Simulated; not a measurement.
Debugging a convergence test of the k-point mesh of HgTe, space group I-4m2 (the DFT code, driven from Python).

Script `kconv_hgte.py`:
```python
"""Convergence of HgTe with the k-point mesh."""

import logging
import sys

import dft as az
from tabulate import tabulate

logging.basicConfig(stream=sys.stdout, format="%(levelname)s %(message)s")
log = logging.getLogger("run")
log.setLevel(logging.INFO)


def main() -> None:
    hgte = (
        az.Lattice.of((-3.045603, 3.045603, 1.55941), (3.045603, -3.045603, 1.55941), (3.045603, 3.045603, -1.55941))
        .atom("Hg", (0.25, 0.75, 0.5))
        .atom("Te", (0.0, 0.0, 0.0))
    )

    base = (
        hgte.calculation()
        .functional("LDA")
        .pseudopotentials("paw")
        .occupations(az.OccupationsMethod.FIXED)
        .scf(tolerance=1e-09)
        .forces()
        .stress()
    )

    rows = []
    for value in [(4, 4, 4), (6, 6, 6), (8, 8, 8), (10, 10, 10)]:
        summary = base.kpoints(*value).run(threads=1, pin="off").report
        rows.append((value, summary["free_energy_ev"] / len(summary["lattice"]["sites"]), summary["n_iterations"], sum(summary["stress_gpa"][i][i] for i in range(3)) / 3, max(abs(f) for row in summary["forces_ev_ang"] for f in row), summary["n_kpoints"]))

    print(tabulate(rows, headers=["mesh", "F/atom (eV)", "iterations", "P (GPa)", "max component (eV/A)", "k-points"], floatfmt=".4f", tablefmt="grid"))

    # differences from the last row
    for row in rows[:-1]:
        shift = 1000 * (row[1] - rows[-1][1])
        log.info(f"{row[0]}: {shift:+.2f} meV/atom" + ("  (within 1 meV)" if abs(shift) < 1 else ""))


if __name__ == "__main__":
    main()
```

`python kconv_hgte.py` gives:
```text
DeckWarning: basis.ecutwfc = 420 eV, auto-derived from the records' recommended cutoffs: set by Hg (normal level)
DeckWarning: output.stress: scf.convergence.dr2_threshold = 1e-9 eV is looser than the 2e-10 eV advised for a printed stress (1e-10 eV for each atom of the cell: 2). What an SCF threshold leaves in a stress goes as its square root, and in the free energy as [...]
RunWarning: iter 1: σ=0 fill of 18 bands saw a band overlap (occupied 12.1211 eV > unoccupied 9.7213 eV) — on an unconverged iterate often a transient of an unconverged empty band; one that stands at the close is told there (band_overlap_at_count); if the run [...]
RunWarning: the bands overlap at the fill by count (18 filled at each k-point of a channel): the highest filled level, 12.109607 eV at k-index 2, stands 2.3395 eV over the lowest empty one, 9.770107 eV at k-index 9, so that a fill of the lowest levels lies [...]
RunWarning: a fill by count may have filled part of one level: at k-index 15 the highest filled band, 9.533806 eV, and the lowest empty band, 9.533806 eV, stand 2.842e-14 eV apart, within the solve's uncertainty, 3.162e-5 eV. If they are one level, whatever [...]
+--------------+---------------+--------------+-----------+------------------------+------------+
| mesh         |   F/atom (eV) |   iterations |   P (GPa) |   max component (eV/A) |   k-points |
+==============+===============+==============+===========+========================+============+
| (4, 4, 4)    |   -10174.6042 |            8 |   -3.5757 |                 0.0000 |         13 |
+--------------+---------------+--------------+-----------+------------------------+------------+
| (6, 6, 6)    |   -10174.5883 |            7 |   -3.3269 |                 0.0000 |         30 |
+--------------+---------------+--------------+-----------+------------------------+------------+
| (8, 8, 8)    |   -10174.6186 |            7 |   -3.5532 |                 0.0000 |         59 |
+--------------+---------------+--------------+-----------+------------------------+------------+
| (10, 10, 10) |   -10174.6177 |            7 |   -3.5632 |                 0.0000 |        102 |
+--------------+---------------+--------------+-----------+------------------------+------------+
INFO (4, 4, 4): +13.44 meV/atom
INFO (6, 6, 6): +29.39 meV/atom
INFO (8, 8, 8): -0.98 meV/atom  (within 1 meV)
```
(Warnings from the package without file and line, shortened, repeats left out.)

No error stopped it. What is wrong with the input all the same?

The fault: fixed occupations, though the bands overlap at this level of theory. Mended:

```diff
--- before
+++ after
@@ -24,3 +24,3 @@
         .pseudopotentials("paw")
-        .occupations(az.OccupationsMethod.FIXED)
+        .occupations("fermi_dirac", width=0.1)
         .scf(tolerance=1e-09)
```

After the fix:

```console
$ python kconv_hgte.py
DeckWarning: basis.ecutwfc = 420 eV, auto-derived from the records' recommended cutoffs: set by Hg (normal level)
DeckWarning: output.stress: scf.convergence.dr2_threshold = 1e-9 eV is looser than the 2e-10 eV advised for a printed stress (1e-10 eV for each atom of the cell: 2). What an SCF threshold leaves in a [...]
+--------------+---------------+--------------+-----------+------------------------+------------+
| mesh         |   F/atom (eV) |   iterations |   P (GPa) |   max component (eV/A) |   k-points |
+==============+===============+==============+===========+========================+============+
| (4, 4, 4)    |   -10174.7652 |            8 |   -5.0170 |                 0.0000 |         13 |
+--------------+---------------+--------------+-----------+------------------------+------------+
| (6, 6, 6)    |   -10174.7284 |            8 |   -4.6944 |                 0.0000 |         30 |
+--------------+---------------+--------------+-----------+------------------------+------------+
| (8, 8, 8)    |   -10174.8052 |            8 |   -5.2163 |                 0.0000 |         59 |
+--------------+---------------+--------------+-----------+------------------------+------------+
| (10, 10, 10) |   -10174.7685 |            8 |   -4.8722 |                 0.0000 |        102 |
+--------------+---------------+--------------+-----------+------------------------+------------+
INFO (4, 4, 4): +3.31 meV/atom
INFO (6, 6, 6): +40.07 meV/atom
INFO (8, 8, 8): -36.77 meV/atom
```
(Warnings from the package without file and line, shortened.)

Reading the output:
- Forces vanish by symmetry here and test nothing.
- Pressure is positive in compression.
- Spin-orbit coupling, which matters for elements this heavy, is left out.
- This cell is a computed structure, which may not be the phase found in nature.
- Shifts are counted from the finest mesh, which is itself no proven limit.
- Hardware and time: 18 s on 1 thread of Intel(R) Xeon(R) Processor @ 2.30GHz (shared host), peak memory 0.6 GiB.
